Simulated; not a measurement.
# TaCuN$_{2}$ (R-3m), ideal shear of a crystal plane

The calculation used DFT PBEsol, scalar-relativistic, plane waves, PAW. Cutoff 420 eV, Γ-centred 12×12×2 k-points, Gaussian smearing of 0.03 eV. Spin–orbit coupling is left out, which can shift energies with elements as heavy as these. No spin polarisation. Energies are free energies at this smearing, counted from the undisturbed cell; pressure is positive in compression.

The starting cell (relaxed at this level):

```
Ta Cu N
1.0
    -1.56077   -2.70334    0.00000
     1.56077   -2.70334    0.00000
     0.00000    0.00000   17.34253
Ta Cu N
3 3 6
Direct
  0.00000 0.00000 0.44720
  0.33333 0.33333 0.78053
  0.66667 0.66667 0.11387
  0.66667 0.66667 0.61387
  0.00000 0.00000 0.94720
  0.33333 0.33333 0.28053
  0.00000 0.00000 0.05277
  0.33333 0.33333 0.38610
  0.66667 0.66667 0.71943
  0.00000 0.00000 0.84163
  0.33333 0.33333 0.17497
  0.66667 0.66667 0.50830
```

The cut lies on the cell's a–b face, a (0 0 1) plane (indices in the standard cell, whose axes needn't be the Cartesian ones shown) of area 8.44 Å², between layers 1.83 Å apart. Vector c is tilted by f times 1·a + 1·b (length 5.407 Å) with the atoms' Cartesian places fixed: one unrelaxed fault a cell. The traction is dγ/du, the slope of γ against the slip u in Å.

```csv
f,γ (mJ/m²),traction (GPa)
0.0000,0,0.0
0.0833,109,5.7
0.1667,556,13.5
0.2500,1162,11.0
0.3333,1414,0.0
0.4167,1275,-4.2
0.5000,1179,0.7
0.5833,1333,5.1
0.6667,1492,0.0
0.7500,1225,-11.7
0.8333,588,-14.2
```

**Question.** Read off the first barrier and the stress needed to climb it, and compare with Frenkel's sinusoid.

**Answer.** The first sampled maximum lies at f = 0.333, a slip of 1.80 Å, with γ ≈ 1414 mJ/m², which stands in for the unstable fault energy γ_us, and the steepest sampled slope before it is 13.5 GPa. A sinusoid γ = γ_us sin²(πu/λ) with its maximum there has λ = 3.60 Å and a largest slope πγ_us/λ = 12.3 GPa (1 mJ/m² per Å = 0.01 GPa). The stand-in is too high: a rotation axis of order three or more passes through this point, so the curvature is the same in every direction of the plane and the point is a peak of the γ-surface, which slip goes round.

**Question.** Is there a metastable fault on this line?

**Answer.** The samples dip to a local minimum of 1179 mJ/m² at f = 0.500. It lies off the rotation axes, between two maxima that lie on them, so it is most likely the pass between two peaks of the γ-surface: a saddle for slip across the line, a better estimate of γ_us, and no metastable fault.

The cut is rigid; relaxing the faces lowers these energies and usually the stresses.

Cost: 11 runs of about 18 core-minutes in all, on Arm Neoverse V1 (shared hosts).